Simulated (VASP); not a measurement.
The system is KNbO3.

```
CELL_PARAMETERS angstrom
4.02918 0.00000 0.00000
0.00000 4.02918 0.00000
0.00000 0.00000 4.02918
ATOMIC_POSITIONS crystal
Nb 0.50000 0.50000 0.50000
K 0.00000 0.00000 0.00000
O 0.50000 0.50000 0.00000
O 0.00000 0.50000 0.50000
O 0.50000 0.00000 0.50000
```

Measurements of this composition are mostly on another form, of space group No. 38.

| Item | Value |
| --- | --- |
| Program | VASP 6.6.1 |
| Task | relaxation of cell and atoms |
| Functional | PBEsol |
| Dispersion | D3(BJ) |
| Potentials or basis | VASP PAW PBE potentials, release 64 (Nb_sv, K_sv, O) |
| Cutoff | 600 eV |
| k mesh | 5 × 5 × 5 |
| Occupations | fermi-dirac, width 0.1 eV |
| Spin | spin-orbit coupling, no magnetisation |
| Hubbard terms | Nb d U = 7 eV, J = 0.5 eV |

At the start: pressure -4.4 GPa; volume 13.08 Å³/atom.

Question: Where does the relaxation end?

Answer: Over 15 steps the energy falls by 3.6 meV/atom and the volume is 12.77 Å³/atom (-2.4 %); space group Pm-3m (No. 221, to 0.05 Å).

The path:
```csv
step,energy change (eV),largest force (eV/Å),pressure (GPa),volume (Å³)
1,0.0000,0.0000,-4.40,65.41
2,-0.0034,0.0000,-4.02,65.27
3,-0.0090,0.0000,-3.28,65.00
4,-0.0147,0.0000,-2.23,64.63
5,-0.0180,0.0000,-0.95,64.19
6,-0.0178,0.0000,0.46,63.73
7,-0.0178,0.0000,0.45,63.73
8,-0.0178,0.0000,0.43,63.74
9,-0.0178,0.0000,0.40,63.75
10,-0.0178,0.0000,0.36,63.76
11,-0.0179,0.0000,0.31,63.78
12,-0.0180,0.0000,0.25,63.80
13,-0.0181,0.0000,0.19,63.82
14,-0.0182,0.0000,0.12,63.84
15,-0.0182,0.0000,0.03,63.87
```

Final structure:
```
Nb K O
1.0
     3.99732    0.00000    0.00000
     0.00000    3.99732    0.00000
     0.00000    0.00000    3.99732
Nb K O
1 1 3
Direct
  0.50000 0.50000 0.50000
  0.00000 0.00000 0.00000
  0.50000 0.50000 0.00000
  0.00000 0.50000 0.50000
  0.50000 0.00000 0.50000
```

Caveat: the PAW data sets were made with another functional, which shifts forces and pressure a little.

Timing: the PBEsol+D3(BJ)+U cell relaxation with spin-orbit coupling behind this (5 atoms in its input) took 31 min (wall time) on one MPI rank of AMD EPYC 9R45 (Zen 5). The host was shared, so the time is rough.
